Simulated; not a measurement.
# HfTeS: equation of state with r2SCAN

The system is HfTeS.

```xyz
3
Lattice="3.8154 0.0000 0.0000 -1.9077 3.3042 0.0000 0.0000 0.0000 6.6061" Properties=species:S:1:pos:R:3 pbc="T T T"
Hf    0.0000    2.2028    0.1973
Te    0.0000    0.0000    4.9376
S     1.9077    1.1014    1.4713
```

The cell comes from a database or a generator and needn't be the stable form of this composition.

| Item | Value |
| --- | --- |
| Program | unnamed code |
| Task | equation of state |
| Functional | r2SCAN |
| Potentials or basis | all-electron LAPW, scalar-relativistic |
| Basis error allowed | 0.002 eV/atom |
| k mesh | 8 × 8 × 4 |
| Occupations | fermi-dirac, width 0.05 eV |
| Spin | no spin polarisation |

- Equilibrium volume: 27.92 Å³/atom
- Bulk modulus at fixed shape and positions: 76 GPa
- Pressure derivative of the bulk modulus: 3.8

Energy against volume, from the lowest point:
| volume (Å³/atom) | energy (meV/atom) |
| --- | --- |
| 26.095 | 31.49 |
| 26.650 | 14.64 |
| 27.206 | 4.34 |
| 27.761 | 0.00 |
| 28.316 | 1.07 |
| 28.871 | 7.06 |
| 29.426 | 17.54 |

All runs of the series together: 3.4 min on 2 threads of Arm Neoverse V2 (shared host).

Caveat: the cell was scaled at fixed shape and fractional positions, which overstates the stiffness of a crystal with free parameters, most of all of layers and chains. Spin-orbit coupling is left out, which matters for the levels of Hf, Te.
